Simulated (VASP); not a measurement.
# PbSe: free-energy difference between two settings

PbSe, Fm-3m (no. 225), 8 atoms in the cell. PBE, thermodynamic integration between two settings; PAW potentials Pb, Se (PBE set).

Temperature (K): 750; Time per coupling point (ps): 1; Difference taken: cutoff 360 eV less 240 eV.

## Input

01/INCAR.step1:
```
PREC = Normal
ENCUT = 360
EDIFF = 1e-05
LREAL = .FALSE.
ALGO = Fast
NELMIN = 4
NELM = 100
ISYM = 0
ISMEAR = 0
SIGMA = 0.05
LWAVE = .FALSE.
LCHARG = .FALSE.
IBRION = 0
ISIF = 2
TEBEG = 750
POTIM = 3.0
RANDOM_SEED = 702645 0 0
MDALGO = 2
SMASS = 0
VCAIMAGES = 0.211325
NCORE_IN_IMAGE1 = 2
NSW = 333
```

01/INCAR.step2:
```
PREC = Normal
ENCUT = 360
EDIFF = 1e-05
LREAL = .FALSE.
ALGO = Fast
NELMIN = 4
NELM = 100
ISYM = 0
ISMEAR = 0
SIGMA = 0.05
LWAVE = .FALSE.
LCHARG = .FALSE.
IBRION = 0
ISIF = 2
TEBEG = 750
POTIM = 3.0
RANDOM_SEED = 702645 0 0
MDALGO = 2
SMASS = 0
VCAIMAGES = 0.788675
NCORE_IN_IMAGE1 = 2
NSW = 333
```

02/INCAR.step1:
```
PREC = Normal
ENCUT = 240
EDIFF = 1e-05
LREAL = .FALSE.
ALGO = Fast
NELMIN = 4
NELM = 100
ISYM = 0
ISMEAR = 0
SIGMA = 0.05
LWAVE = .FALSE.
LCHARG = .FALSE.
IBRION = 0
ISIF = 2
TEBEG = 750
POTIM = 3.0
RANDOM_SEED = 702645 0 0
MDALGO = 2
SMASS = 0
VCAIMAGES = 0.211325
NCORE_IN_IMAGE1 = 2
NSW = 333
```

02/INCAR.step2:
```
PREC = Normal
ENCUT = 240
EDIFF = 1e-05
LREAL = .FALSE.
ALGO = Fast
NELMIN = 4
NELM = 100
ISYM = 0
ISMEAR = 0
SIGMA = 0.05
LWAVE = .FALSE.
LCHARG = .FALSE.
IBRION = 0
ISIF = 2
TEBEG = 750
POTIM = 3.0
RANDOM_SEED = 702645 0 0
MDALGO = 2
SMASS = 0
VCAIMAGES = 0.788675
NCORE_IN_IMAGE1 = 2
NSW = 333
```

INCAR.step1:
```
ALGO = Fast
EDIFF = 1E-5
ENCUT = 240
IBRION = 0
ISIF = 2
ISMEAR = 0
ISYM = 0
LCHARG = False
LREAL = False
LWAVE = False
MDALGO = 2
NCORE_IN_IMAGE1 = 2
NELM = 100
NELMIN = 4
NSW = 333
POTIM = 3.0
PREC = Normal
RANDOM_SEED = 702645 0 0
SIGMA = 0.05
SMASS = 0
TEBEG = 750
VCAIMAGES = 0.211325
```

INCAR.step2, as INCAR.step1 but for:
```
- VCAIMAGES = 0.211325
+ VCAIMAGES = 0.788675
```

01/KPOINTS:
```
k-points
0
Gamma
  2 2 2
```

02/KPOINTS:
```
k-points
0
Gamma
  2 2 2
```

KPOINTS:
```
k-points
0
Gamma
  2 2 2
```

01/POSCAR:
```
PbSe
1.0
    6.1213000000      0.0000000000      0.0000000000
    0.0000000000      6.1213000000      0.0000000000
    0.0000000000      0.0000000000      6.1213000000
Pb Se
4 4
Direct
    0.0000000000      0.0000000000      0.0000000000
    0.0000000000      0.5000000000      0.5000000000
    0.5000000000      0.0000000000      0.5000000000
    0.5000000000      0.5000000000      0.0000000000
    0.5000000000      0.0000000000      0.0000000000
    0.5000000000      0.5000000000      0.5000000000
    0.0000000000      0.0000000000      0.5000000000
    0.0000000000      0.5000000000      0.0000000000
```

02/POSCAR:
```
PbSe
1.0
    6.1213000000      0.0000000000      0.0000000000
    0.0000000000      6.1213000000      0.0000000000
    0.0000000000      0.0000000000      6.1213000000
Pb Se
4 4
Direct
    0.0000000000      0.0000000000      0.0000000000
    0.0000000000      0.5000000000      0.5000000000
    0.5000000000      0.0000000000      0.5000000000
    0.5000000000      0.5000000000      0.0000000000
    0.5000000000      0.0000000000      0.0000000000
    0.5000000000      0.5000000000      0.5000000000
    0.0000000000      0.0000000000      0.5000000000
    0.0000000000      0.5000000000      0.0000000000
```

Commands (each step's output is kept before the next begins):
```
cat potpaw_PBE.64/Pb/POTCAR potpaw_PBE.64/Se/POTCAR > POTCAR
cp 01/INCAR.step1 01/INCAR
cp 02/INCAR.step1 02/INCAR
cp INCAR.step1 INCAR
mpirun -np 4 vasp_std > vasp.out
cp 01/INCAR.step2 01/INCAR
cp 02/INCAR.step2 02/INCAR
cp INCAR.step2 INCAR
mpirun -np 4 vasp_std > vasp.out
```

## Result

- Free-energy difference (meV/atom): -0.4
- Standard error (meV/atom): 0.0
- Energy difference of the perfect cell (meV/atom): -0.2
- Thermal part (meV/atom): -0.3

Integrand over the coupling parameter:

| Lambda | Weight | Integrand (meV/atom) | Standard error |
|---|---|---|---|
| 0.2113 | 0.5000 | -0.44 | 0.01 |
| 0.7887 | 0.5000 | -0.44 | 0.01 |

Limits: the two settings differ by a nearly constant energy here, so this case hardly tests the sampling.

VASP 6.6.1 took 920 s on 4 cores (AMD EPYC 9R45 (Zen 5)), a shared host.
